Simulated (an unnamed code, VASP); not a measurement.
**CdI2 in VASP and in the unnamed code**

```
CELL_PARAMETERS angstrom
4.27211 0.00000 0.00000
-2.13605 3.69975 0.00000
0.00000 0.00000 6.90443
ATOMIC_POSITIONS crystal
I 0.66667 0.33333 0.75080
I 0.33333 0.66667 0.24920
Cd 0.00000 0.00000 0.00000
```

Change from the starting cell: volume scaled by 1.02.

Alike in both runs: task single point; functional PBEsol; k mesh 7 × 7 × 4; occupations fermi-dirac, width 0.05 eV; no spin polarisation.

```csv
,VASP,unnamed code
version,VASP 6.6.1,unnamed code
potentials or method,"VASP PAW PBE potentials, release 64 (I, Cd)",unnamed-code PAW
plane-wave cutoff (eV),520,420
valence electrons in the cell,26,54
```

|  | VASP | unnamed code | unnamed code less VASP |
| --- | --- | --- | --- |
| gap on the k mesh at the Fermi level (eV) | 2.30 | 2.31 | +0.010 |
| least direct gap on the mesh (eV) | 2.42 | 2.44 | +0.017 |
| pressure (GPa) | -0.9 | -1.0 | -0.13 |
| largest component of the traceless stress (GPa) | 0.12 | 0.13 | +0.009 |
| rms of the force components (eV/Å) | 0.083 | 0.094 | +0.0109 |

Atom by atom the forces differ by 0.011 eV/Å (rms over components). The two sets of potentials don't hold the same shells in valence.

Caveats: spin-orbit coupling is left out, which moves the levels of the heavy elements; this functional lacks dispersion, which binds the layers, so the pressure and a relaxed spacing across them are unreliable; the PAW data sets were made with another functional, which shifts forces and pressure a little (VASP); an odd mesh through Γ misses points on the zone boundary, where band edges often lie (VASP); odd divisions of the mesh miss points on the zone boundary, where band edges often lie, so the gap on the mesh can be too wide (unnamed code); the PAW data sets come from PBE, with cores solved anew for the run's functional, which leaves a small shift of forces and pressure (unnamed code).

Run times:

|  | VASP | unnamed code |
| --- | --- | --- |
| wall time | not given | 4.4 s |
| run on | 1 core | 2 threads |
| processor | Intel Xeon Platinum 8559C (Emerald Rapids) | Intel Xeon at 2.7 GHz |
| launch command | `mpirun -np 1 vasp_std > vasp.out` | `dft run input.yaml --threads 2 --pin off --max-ram 5632MiB --backend cpu --events-out ev --progress --plain --runs-dir out` |

Each run was timed once on a host shared with other jobs, which can slow it. A time includes anything else that the run computed. The unnamed code was a development build.
